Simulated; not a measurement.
**Th₇Rh₃: gradients before and after relaxing the atoms**

Start: an entry of the Crystallography Open Database (COD), taken as it stands.

```cif
data_Th7Rh3
_symmetry_space_group_name_H-M 'P6_3mc'
_symmetry_Int_Tables_number 186
_cell_length_a 10.0280
_cell_length_b 10.0280
_cell_length_c 6.2930
_cell_angle_alpha 90.000
_cell_angle_beta 90.000
_cell_angle_gamma 120.000
loop_
_atom_site_label
_atom_site_type_symbol
_atom_site_symmetry_multiplicity
_atom_site_Wyckoff_symbol
_atom_site_fract_x
_atom_site_fract_y
_atom_site_fract_z
Th1 Th 6 c 0.5440 0.4560 0.0300
Th7 Th 2 b 0.3333 0.6667 0.0600
Th9 Th 6 c 0.1260 0.8740 0.2500
Rh Rh 6 c 0.8150 0.1850 0.3100
```

One atom of each set is listed.

Computed with an electronic-structure code: DFT, PBE, plane waves and PAW, scalar-relativistic, 420 eV cutoff, Γ-centred 4×4×5 k-points, Fermi–Dirac smearing 0.05 eV.

The largest force at the start is 0.33 eV/Å. Relaxing the ions at fixed cell moves them by 0.071 Å at most (atom 3, Th) and 0.058 Å rms.

| site | moved (Å) | first shell before | first shell after | V_zz before (10²¹ V/m²) | η before |
| --- | --- | --- | --- | --- | --- |
| Th1 | 0.071 | 2 Rh at 2.97 Å, angle 98° | 2 Rh at 2.89 Å, angle 100° | 19.52 | 0.32 |
| Th7 | 0.051 | 3 Rh at 3.02 Å | 3 Rh at 3.06 Å | -0.45 | 0.00 |
| Th9 | 0.039 | 3 Rh at 2.87–2.95 Å | 3 Rh at 2.88–2.98 Å | 16.45 | 0.23 |
| Rh | 0.062 | 6 Th at 2.87–3.02 Å | 6 Th at 2.88–3.06 Å | 8.86 | 0.31 |

Problem. How do the gradients change?

Solution. 

```tsv
site	V_zz after	η after	change of V_zz
Th1	18.56	0.37	-0.96
Th7	-3.36	0.00	-2.91
Th9	15.66	0.10	-0.79
Rh	9.25	0.55	+0.39
```

The largest change of V_zz is on Th7, from -0.45 to -3.36. In per cent, |V_zz| changes by -5 on Th, +4 on Rh (all sites that start above 2). Where |V_zz| stays above 0.1, η moves most on Rh, from 0.31 to 0.55.

The run finds no gap above 0.1 eV (a metal, or nearly one), so the gradients can move by 10 % or more with the k-mesh. Spin–orbit coupling is left out, which shifts gradients on Th by tens of per cent. With these PAW files V_zz is typically within 2 to 3 % of all-electron values, but misses above 10 % occur on Rh.

Time and hardware: of two timed runs behind this (inputs of 20 atoms), the shorter took 2.4 min of wall time and the longer 7.8 min, on one thread of Intel Xeon Platinum 8375C (Ice Lake). Launch command: `dft run input.yaml --threads 1 --pin off --max-ram 3072MiB --backend cpu --events-out ev --progress --plain --runs-dir out`. The hosts were shared with other jobs. The program was a development build.
